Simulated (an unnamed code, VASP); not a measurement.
## Two plane-wave programs on EuO

```xyz
2
Lattice="0.0000 2.5720 2.5720 2.5720 0.0000 2.5720 2.5720 2.5720 0.0000" Properties=species:S:1:pos:R:3 pbc="T T T"
Eu    0.0000    0.0000    0.0000
O     2.5720    2.5720    2.5720
```

Alike in both runs: task single point; functional PBE; k mesh 9 × 9 × 9; occupations gaussian, width 0.02 eV; collinear spin, ferromagnetic start.

|  | VASP | unnamed code |
| --- | --- | --- |
| version | VASP 6.6.1 | unnamed code |
| potentials or method | VASP PAW PBE potentials, release 64 (Eu, O) | unnamed-code PAW |
| plane-wave cutoff (eV) | 500 | 420 |
| valence electrons in the cell | 23 | 23 |

VASP gave:

| Item | Value |
| --- | --- |
| gap on the k mesh at the Fermi level (eV) | none |
| pressure (GPa) | -4.5 |
| net moment per atom (μB) | 3.49 |
| size of the moment on the site where the two differ most (μB) | 6.60 |

Question: Estimate the unnamed code's values.

Answer: gap on the k mesh at the Fermi level (eV): none; pressure (GPa): -4.1; net moment per atom (μB): 3.49; size of the moment on the site where the two differ most (μB): 6.62.

Site moments also hang on the region over which each program counts them. A gap of «none» marks a metal or a gap that the smearing closes.

Caveats: spin-orbit coupling is left out, which moves the levels of the heavy elements; a cell with one magnetic atom can't hold antiferromagnetic order, which such compounds often take; without U or exact exchange the f levels are misplaced, which can close gaps and shift moments and volumes; the pressure holds a Pulay correction of +0.4 GPa for the finite cutoff (unnamed code). With open d or f shells a metallic result of PBE can be an artefact of self-interaction; +U or a hybrid may open a gap. The state reached can hang on the start; a lower one may exist.

Time and hardware:

- unnamed code: 2.7 s of wall time on 2 threads of an Arm Neoverse V2, started by `dft run input.yaml --threads 2 --pin off --max-ram 5632MiB --backend cpu --events-out ev --progress --plain --runs-dir out`.

Each time is that of a single run on a host shared with other jobs, which can slow it. A run may also have computed things that aren't shown. The unnamed code was a development build.
